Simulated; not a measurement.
# CsH: the effect of functional

The system is CsH.

```
CELL_PARAMETERS angstrom
0.00000 3.25053 3.25053
3.25053 0.00000 3.25053
3.25053 3.25053 0.00000
ATOMIC_POSITIONS crystal
Cs 0.00000 0.00000 0.00000
H 0.50000 0.50000 0.50000
```

The cell isn't the ideal one: volume scaled by 1.06.

Alike in all runs:

* Program: an electronic-structure code
* Task: single point
* Potentials or basis: all-electron LAPW, scalar-relativistic
* Basis error allowed: 0.001 eV/atom
* k mesh: 7 × 7 × 7
* Occupations: fermi-dirac, width 0.05 eV
* Spin: no spin polarisation

```csv
functional,cutoff,gap on the mesh (eV),pressure (GPa)
LDA,95 eV (chosen from the basis error),?,?
PBEsol,95 eV (chosen from the basis error),2.46,-0.9
r2SCAN,96 eV (chosen from the basis error),2.96,-0.5
```

Problem. What does the run with functional LDA give?

Solution. gap on the mesh 2.29 eV; pressure -1.6 GPa.

Caveats: spin-orbit coupling is left out, which moves the levels of the heavy elements; an odd mesh through Γ misses points on the zone boundary, where band edges often lie.

Runs at the PBE level aren't shown here.

Wall times with 2 atoms in the input: LDA single point, 1.9 s; PBEsol single point, 2.1 s; r2SCAN single point, 3.4 s. They ran on one thread of AMD EPYC 7R43 (Zen 3). Each time covers all that its run computed. The hosts were shared with other jobs. The program was a development build.
